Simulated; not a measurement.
Relaxing Ti$_{3}$InC$_{2}$

The calculation used an electronic-structure code, DFT r2SCAN, scalar-relativistic, plane waves, PAW. Run with 500 eV cutoff, 12×12×2 k-mesh, Gaussian smearing of 0.10 eV, no spin polarisation.

What was changed in Ti3AlC2: Al → In on all its sites, cell and atoms relaxed.

Command:

```bash
dft run input.yaml --threads 2 --pin off --max-ram 5120MiB --backend cpu --events-out ev --progress --plain --runs-dir out
```

Input:

```yaml
crystal:
  lattice:
    - [3.1204465439, 0.0, 0.0]
    - [-1.5602232719, 2.7023859782, 0.0]
    - [0.0, 0.0, 19.0218669437]
  atoms:
    - { symbol: Ti, position: [0.0, 0.0, 0.0] }
    - { symbol: Ti, position: [0.0, 0.0, 0.5] }
    - { symbol: Ti, position: [0.3333333333, 0.6666666667, 0.12265876] }
    - { symbol: Ti, position: [0.6666666667, 0.3333333333, 0.62265876] }
    - { symbol: Ti, position: [0.3333333333, 0.6666666667, 0.37734124] }
    - { symbol: Ti, position: [0.6666666667, 0.3333333333, 0.87734124] }
    - { symbol: In, position: [0.0, 0.0, 0.25] }
    - { symbol: In, position: [0.0, 0.0, 0.75] }
    - { symbol: C, position: [0.3333333333, 0.6666666667, 0.5678298738] }
    - { symbol: C, position: [0.6666666667, 0.3333333333, 0.0678298738] }
    - { symbol: C, position: [0.3333333333, 0.6666666667, 0.9321701262] }
    - { symbol: C, position: [0.6666666667, 0.3333333333, 0.4321701262] }
basis:
  ecutwfc: 500
kpoints:
  mp_grid: { grid: [12, 12, 2] }
hamiltonian:
  xc: r2scan
scf:
  occupations: { method: gaussian, width: 0.1 }
output:
  forces: true
  stress: true
  eigenvalues: true
relax:
  adjacent_minimum: "off"
  f_tol: 0.01
  max_steps: 60
  cell: { stress_tol: 0.1 }
```

F is the free energy. Steps run on the plane waves of an earlier cell, but the last one, and at times one on the way, on a freshly chosen basis, so a repeated geometry can differ a little in energy.

Steps:

```csv
step,F − F(1) (eV),largest force component (eV/Å),V (Å³/atom),P (GPa)
1,0.0000,0.162,13.367,-0.20
2,0.0007,0.065,13.452,-0.51
3,-0.0041,0.012,13.383,0.01
4,-0.0040,0.016,13.389,-0.01
5,-0.0042,0.001,13.385,0.00
6,-0.0043,0.001,13.385,0.00
```

Relaxed structure:

```
CELL_PARAMETERS angstrom
3.11786 0.00000 0.00000
-1.55893 2.70015 0.00000
0.00000 0.00000 19.07888
ATOMIC_POSITIONS crystal
Ti 0.00000 0.00000 0.00000
Ti 0.00000 0.00000 0.50000
Ti 0.33333 0.66667 0.12204
Ti 0.66667 0.33333 0.62204
Ti 0.33333 0.66667 0.37796
Ti 0.66667 0.33333 0.87796
In 0.00000 0.00000 0.25000
In 0.00000 0.00000 0.75000
C 0.33333 0.66667 0.56775
C 0.66667 0.33333 0.06775
C 0.33333 0.66667 0.93225
C 0.66667 0.33333 0.43225
```

It takes space group P6_3/mmc (No. 194, hexagonal). Conventional cell: a = 3.118 Å, b = 3.118 Å, c = 19.079 Å, α = 90.00°, β = 90.00°, γ = 120.00°. Ti (site symmetry -3m) is surrounded by 6 C at 2.22 Å. Around Ti (site symmetry 3m) lie 3 C at 2.08 Å. In (site symmetry -6m2) has 6 Ti at 3.03 Å and 6 In at 3.12 Å as nearest neighbours. Around C (site symmetry 3m) lie 6 Ti at 2.08 to 2.22 Å.

The run converged. The run took 3.1 min on 2 threads of Oxide Virtual Turin-like Processor (Zen 5) (shared host), peak memory 1.1 GiB.